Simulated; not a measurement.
How far is PAW off for ScCu?

```
Sc Cu
1.0
     3.25600    0.00000    0.00000
     0.00000    3.25600    0.00000
     0.00000    0.00000    3.25600
Sc Cu
1 1
Direct
  0.50000 0.50000 0.50000
  0.00000 0.00000 0.00000
```

Atoms are numbered in the order listed.

The cell is COD entry 1523972, as deposited and not checked against the literature; nothing was relaxed.

Methods: DFT, LDA, PAW with the program's default frozen-core files, scalar-relativistic; DFT, LDA, all-electron LAPW, scalar-relativistic.

For PAW: a Γ-centred 11×11×11 k mesh, Fermi–Dirac smearing of 0.05 eV, cutoff 420 eV, no spin polarisation; the PAW files were made with PBE, and the program remakes their frozen cores for this functional. LAPW targets a basis error of 0.5 meV/atom. The runs share mesh, smearing and spin set-up. Plane-wave (PAW) pressures include the program's estimate of the Pulay term.

Stress and pressure are positive in compression.

Levels count from the Fermi level.

```
                      quantity     PAW    LAPW
                pressure (GPa)   -7.61   -7.60
highest filled level at M (eV)  -1.822  -1.822
  lowest empty level at M (eV)   0.194   0.196
highest filled level at Γ (eV)  -2.996  -2.996
  lowest empty level at Γ (eV)   0.499   0.498
highest filled level at R (eV)  -1.437  -1.438
  lowest empty level at R (eV)   2.964   2.962
```

PAW's pressure differs from the LAPW value by about 0.01 GPa or less.

Time and hardware: of two timed runs behind this (inputs of 2 atoms), the shorter needed 3.6 s of wall time and the longer 15 s, on one thread of Arm Neoverse V2. Launch command: `dft run input.yaml --threads 1 --pin off --max-ram 2048MiB --backend cpu --events-out ev --progress --plain --runs-dir out`. The hosts were shared, so the times are rough. The program was a development build.
